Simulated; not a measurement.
Calculated with an electronic-structure code: BaBrF, relaxation

Input:

```yaml
crystal:
  lattice:
    - [4.521375, 0.0, 0.0]
    - [0.0, 4.521375, 0.0]
    - [0.0, 0.0, 7.463078]
  atoms:
    - { symbol: Ba, position: [0.25, 0.25, 0.1911] }
    - { symbol: Ba, position: [0.75, 0.75, 0.8089] }
    - { symbol: Br, position: [0.25, 0.25, 0.6497] }
    - { symbol: Br, position: [0.75, 0.75, 0.3503] }
    - { symbol: F, position: [0.75, 0.25, 0.0] }
    - { symbol: F, position: [0.25, 0.75, 0.0] }
  symmetry: { tolerance: 0.0003 }
kpoints:
  mp_grid: { grid: [6, 6, 4], shift: [0, 0, 0] }
magnetization:
  spin_polarized: false
scf:
  occupations: { method: cold, width: 0.026 }
  lower_state_search: "off"
hamiltonian:
  pseudopotentials: { kind: paw }
  xc: pbe
basis:
  ecutwfc: 420
  fft_grid_basis: typed
relax:
  max_steps: 40
  cell: { p_target: 0.0 }
output:
  forces: true
  stress: true
  eigenvalues: true
  bader: true
  populations: true
  elf: true
  write_potential: true
  volumetric_format: npy
  dos:
    e_range: [-12, 8]
    de: 0.05
    projected: { site_lists: { Ba: [Ba], Br: [Br], F: [F] } }
  write_density: true
checkpoint:
  read: saved_state
```

Launch command:

```bash
dft run input.yaml --threads 2 --pin off --max-ram 2560MiB --backend cpu --events-out ev --progress --plain --runs-dir out
```

Origin of the cell: a database entry, scaled a little.

The saved state is a converged single point of the same cell.

Steps («new basis» is an SCF on plane waves selected anew at the same cell):

```
step  ΔF (meV/atom)  max force component (eV/Å)  P (GPa)  volume (Å³)  SCF iterations   step was
   1            0.0                       0.043     1.08       152.57               4   accepted
   2           -0.5                       0.134    -0.52       157.96               6   accepted
   3           -1.5                       0.028    -0.04       156.60               5   accepted
   4           -1.7                       0.003     0.04       156.26               6   accepted
   5           -1.6                       0.001    -0.01       156.48               5   accepted
   6           -2.4                       0.001     0.05       156.48               6  new basis
   7           -2.4                       0.000     0.00       156.70               5   accepted
   8           -2.4                       0.000     0.00       156.70               6  new basis
```

Step 1, with forces in eV/Å:

```xyz
6
Lattice="4.521 0.000 0.000 0.000 4.521 0.000 0.000 0.000 7.463" Properties=species:S:1:pos:R:3:forces:R:3 pbc="T T T" step=1
Ba    1.130    1.130    1.426    0.000    0.000    0.043
Ba    3.391    3.391    6.037    0.000    0.000   -0.043
Br    1.130    1.130    4.849    0.000    0.000   -0.039
Br    3.391    3.391    2.614    0.000    0.000    0.039
F     3.391    1.130    0.000    0.000    0.000    0.000
F     1.130    3.391    0.000    0.000    0.000    0.000
```

Step 2, with forces in eV/Å:

```xyz
6
Lattice="4.572 0.000 0.000 0.000 4.572 0.000 0.000 0.000 7.557" Properties=species:S:1:pos:R:3:forces:R:3 pbc="T T T" step=2
Ba    1.143    1.143    1.456    0.000    0.000   -0.134
Ba    3.429    3.429    6.100    0.000    0.000    0.134
Br    1.143    1.143    4.902    0.000    0.000   -0.005
Br    3.429    3.429    2.655    0.000    0.000    0.005
F     3.429    1.143    0.000    0.000    0.000    0.000
F     1.143    3.429    0.000    0.000    0.000    0.000
```

Step 3, with forces in eV/Å:

```xyz
6
Lattice="4.555 0.000 0.000 0.000 4.555 0.000 0.000 0.000 7.549" Properties=species:S:1:pos:R:3:forces:R:3 pbc="T T T" step=3
Ba    1.139    1.139    1.435    0.000    0.000    0.028
Ba    3.416    3.416    6.115    0.000    0.000   -0.028
Br    1.139    1.139    4.893    0.000    0.000    0.016
Br    3.416    3.416    2.656    0.000    0.000   -0.016
F     3.416    1.139    0.000    0.000    0.000    0.000
F     1.139    3.416    0.000    0.000    0.000    0.000
```

Step 8, with forces in eV/Å:

```xyz
6
Lattice="4.542 0.000 0.000 0.000 4.542 0.000 0.000 0.000 7.597" Properties=species:S:1:pos:R:3:forces:R:3 pbc="T T T" step=8
Ba    1.135    1.135    1.448    0.000    0.000    0.000
Ba    3.406    3.406    6.149    0.000    0.000    0.000
Br    1.135    1.135    4.926    0.000    0.000    0.000
Br    3.406    3.406    2.671    0.000    0.000    0.000
F     3.406    1.135    0.000    0.000    0.000    0.000
F     1.135    3.406    0.000    0.000    0.000    0.000
```

| Item | Value |
| --- | --- |
| Free energy lowered by | 2.4 meV/atom |
| Volume change | 2.71 % |
| Final pressure | 0.00 GPa |
| Relaxation steps listed | 8 |

Caveats: the relaxation held the start's symmetry, so the end may be a saddle point.

Time: 54 s on 2 threads of Arm Neoverse V1 (shared host), peak memory 0.48 GiB, from a saved density.
